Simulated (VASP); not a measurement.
Set up this calculation in VASP 6.6.1, as the native input.

* Task: density of states
* Functional: PBE
* Potentials or basis: VASP PAW PBE potentials, release 64 (La, Cu, Sb)
* Cutoff: 520 eV
* k mesh: 8 × 8 × 4
* Occupations: methfessel-paxton, width 0.1 eV
* Spin: no spin polarisation
* k mesh for the DOS: 12 × 12 × 6
* Occupations for the DOS: tetrahedron
* Further INCAR settings: ALGO = Normal; EDIFF = 1e-06

LaCuSb2:

```
La Cu Sb
1.0
     4.33953    0.00000    0.00000
     0.00000    4.33953    0.00000
     0.00000    0.00000   10.21119
La Cu Sb
2 2 4
Direct
  0.00000 0.50000 0.74760
  0.50000 0.00000 0.25240
  0.50000 0.50000 0.50000
  0.00000 0.00000 0.50000
  0.50000 0.50000 0.00000
  0.00000 0.00000 0.00000
  0.00000 0.50000 0.35209
  0.50000 0.00000 0.64791
```

The cell is a database's computed one.

These files were run (other wordings do the same):

POSCAR

```
LaCuSb2                                 
1.0
    4.3395341739      0.0000000000      0.0000000000
    0.0000000000      4.3395341739      0.0000000000
   -0.0000000000      0.0000000000     10.2111928986
  La              Cu              Sb            
     2     2     4
Direct
     1.0000000000000000    0.5000000000000000    0.7476005689841454
     0.5000000000000000    0.0000000000000000    0.2523994310158547
     0.5000000000000000    0.5000000000000000    0.5000000000000000
     0.0000000000000000    0.0000000000000000    0.5000000000000000
     0.5000000000000000    0.5000000000000000    0.0000000000000000
     0.0000000000000000    0.0000000000000000    0.0000000000000000
     0.0000000000000000    0.5000000000000000    0.3520921697487626
     0.5000000000000000    0.0000000000000000    0.6479078302512374
```

INCAR.step1

```
ALGO = Normal ; EDIFF = 1E-6
ENCUT = 520 ; GGA = PE
ISIF = 2 ; ISMEAR = 1
KPAR = 2 ; LASPH = True
LCHARG = True ; LMAXMIX = 6
LREAL = False ; LWAVE = False
NELM = 80 ; PREC = Accurate
SIGMA = 0.1
```

KPOINTS.step1

```
k-points
0
Gamma
  8 8 4
```

INCAR.step2

```
ALGO = Normal ; EDIFF = 1E-6
ENCUT = 520 ; GGA = PE
ICHARG = 11 ; ISIF = 2
ISMEAR = -5 ; KPAR = 2
LASPH = True ; LCHARG = False
LMAXMIX = 6 ; LORBIT = 10
LREAL = False ; LWAVE = False
NEDOS = 1001 ; NELM = 80
PREC = Accurate ; SIGMA = 0.1
```

KPOINTS.step2

```
k-points
0
Gamma
  12 12 6
```

Potentials or basis: VASP PAW PBE potentials, release 64 (La, Cu, Sb).

Run with:

```sh
$ cat potpaw_PBE.64/La/POTCAR potpaw_PBE.64/Cu/POTCAR potpaw_PBE.64/Sb/POTCAR > POTCAR
$ cp INCAR.step1 INCAR
$ cp KPOINTS.step1 KPOINTS
$ mpirun -np 2 vasp_std > vasp.out
$ cp INCAR.step2 INCAR
$ cp KPOINTS.step2 KPOINTS
$ mpirun -np 2 vasp_std > vasp.out
```

Results of the run:

```
Valence electrons inside the program's atomic spheres : La 8.57; Cu 9.97; Sb 2.44, 2.54
```

Run time: 8.3 min on 2 MPI ranks on AMD EPYC 9R45 (Zen 5), with other jobs on the host, peak memory 0.84 GiB a rank.
